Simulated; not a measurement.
# Nb3Si (Pm-3m): zero-pressure volume and bulk modulus with r²SCAN + D4

One table from this session's results is given with a row withheld; the runs are named, their logs left out.

Computed with an electronic-structure code (DFT r²SCAN + D4, scalar-relativistic, plane waves, PAW, unless a step's input says otherwise).

1 further run of the same task is left out (it didn't finish). Runs told in other sessions of the task aren't counted.

### The starting structure

It takes space group Pm-3m (No. 221, cubic). The conventional cell has a = 4.220 Å, b = 4.220 Å, c = 4.220 Å, α = 90.00°, β = 90.00°, γ = 90.00°. Nb (site symmetry 4/mmm) has 8 Nb at 2.98 Å and 4 Si at 2.98 Å in its first shell of neighbours. Si (site symmetry m-3m) is surrounded by 12 Nb at 2.98 Å.

As a file:

```cif
data_structure
_symmetry_space_group_name_H-M 'Pm-3m'
_symmetry_Int_Tables_number 221
_cell_length_a 4.2200
_cell_length_b 4.2200
_cell_length_c 4.2200
_cell_angle_alpha 90.000
_cell_angle_beta 90.000
_cell_angle_gamma 90.000
_cell_volume 75.15
loop_
_atom_site_label
_atom_site_type_symbol
_atom_site_symmetry_multiplicity
_atom_site_Wyckoff_symbol
_atom_site_fract_x
_atom_site_fract_y
_atom_site_fract_z
_atom_site_occupancy
Nb1 Nb 3 c 0.00000 0.50000 0.50000 1
Si1 Si 1 a 0.00000 0.00000 0.00000 1
```

An earlier run on this cell at PBE gave -15.48 GPa at 18.788 Å³/atom (6×6×6 mesh), metallic. The cell is stretched at this level.

The first run:

File input.yaml:

```yaml
crystal:
  lattice:
    - [4.2199991015, 0.0, 0.0]
    - [0.0, 4.2199991015, 0.0]
    - [0.0, 0.0, 4.2199991015]
  atoms:
    - { symbol: Nb, position: [0.0, 0.5, 0.5] }
    - { symbol: Nb, position: [0.5, 0.0, 0.5] }
    - { symbol: Nb, position: [0.5, 0.5, 0.0] }
    - { symbol: Si, position: [0.0, 0.0, 0.0] }
basis:
  ecutwfc: 500
  ecutrho_ratio: 4
kpoints:
  mp_grid: { grid: [6, 6, 6] }
hamiltonian:
  xc: r2scan
  dispersion: d4
scf:
  occupations: { method: gaussian, width: 0.05 }
output:
  forces: true
  stress: true
  eigenvalues: true
```

On the command line:

```console
$ dft run input.yaml --threads 4 --pin off --max-ram 8192MiB --backend cpu --events-out ev --progress --plain --runs-dir out
```

Steps of the session up to this table: At the given cell; Stepping to 16.909 Å³/atom; Stepping to 16.645 Å³/atom; Volume × 0.98 of the new zero; Volume × 1.02 of the new zero; Volume × 0.96 of the new zero; Volume × 1.04 of the new zero.

One of the session's tables, all rows but one given; the rest of the session is left out.

It belongs to the step «Energy and pressure against volume». 

```
volume (Å³/atom)  energy (meV/atom)  pressure (GPa)
          15.979              16.58            8.25
          16.312                  ?               ?
          16.645               0.00           -0.04
          16.977               3.86           -3.60
          17.310              14.79           -6.82
```

**Question.** Estimate the row for volume (Å³/atom) = 16.312.

Worked estimate for «energy (meV/atom)». A straight line through the neighbours (15.979, 16.58) and (16.645, 0.00) gives 16.58 + (0.00 − 16.58) × (16.312 − 15.979) / (16.645 − 15.979) = 8.29; a parabola fitted to 3 rows on both sides gives 4.23.

The run gave: energy (meV/atom): 3.97; pressure (GPa): 3.90. In «energy (meV/atom)» the line misses by +4.32 and the parabola by +0.26.

Timing: 8 of the runs behind this (inputs of 4 atoms) took 0.86 to 1.7 s of wall time each (median 1.5 s), on 4 threads of Arm Neoverse V1. Among them: PBE single point, 0.86 s. The hosts were shared, and the program was a development build.
